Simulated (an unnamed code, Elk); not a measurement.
## CdS: strain and displacement

```yaml
crystal:
  lattice:
    - [0.00000, 2.91000, 2.91000]
    - [2.91000, 0.00000, 2.91000]
    - [2.91000, 2.91000, 0.00000]
  atoms:
    - { symbol: Cd, position: [0.00000, 0.00000, 0.00000] }
    - { symbol: S, position: [0.75000, 0.75000, 0.75000] }
```

Atom numbers follow the list: Cd1, S2.

The cell is COD entry 1011260, as deposited and not checked against the literature; nothing was relaxed. It is an old determination, and later ones may differ.

Computed with DFT, PBE, all-electron APW+lo, Dirac cores, scalar-relativistic bands in Elk 11.2.3 with local patches.

Sampling and basis: a Γ-centred 8×8×8 k mesh, Fermi–Dirac smearing of 0.0272 eV, R·Kmax = 8 on the mean sphere radius, lmax = 10, no spin polarisation; Elk's stock basis has no local orbital for empty d or f shells, so empty levels can lie too high; the unnamed code's LAPW agrees with Elk's plain run of this crystal within 0.15 eV in the gap (where the two part, Elk's levels and gaps are left out).

Semilocal functionals give too small gaps.

x, y and z are the Cartesian axes of the cell as listed; fractional coordinates follow a strain, and an engineering shear is twice the off-diagonal strain component.

Vzz stands for the principal value of largest size of the field-gradient tensor, whatever its axis.

No spin–orbit coupling: at heavy atoms the gradients can be off by tens of per cent for that reason.

With z strained by +1.5 % at fixed volume: Vzz in 10²¹ V/m²: Cd1 0 → -0.73 (η = 0.00), S2 0 → 0.44 (η = 0.00); gap on the k mesh 1.15 → 1.13 eV.

**Question.** With this change (xy engineering shear strain of -3 %), what becomes of the field gradients and gap?

**Answer.** Vzz in 10²¹ V/m²: Cd1 0 → -1.64 (η = 0.97), S2 0 → -0.39 (η = 0.84); gap on the k mesh 1.15 → 1.10 eV.

Wall-clock times with 2 atoms in the input: unnamed code, 21 s on one thread of Arm Neoverse V2. Time covers all that its run computed. The unnamed code was a development build.
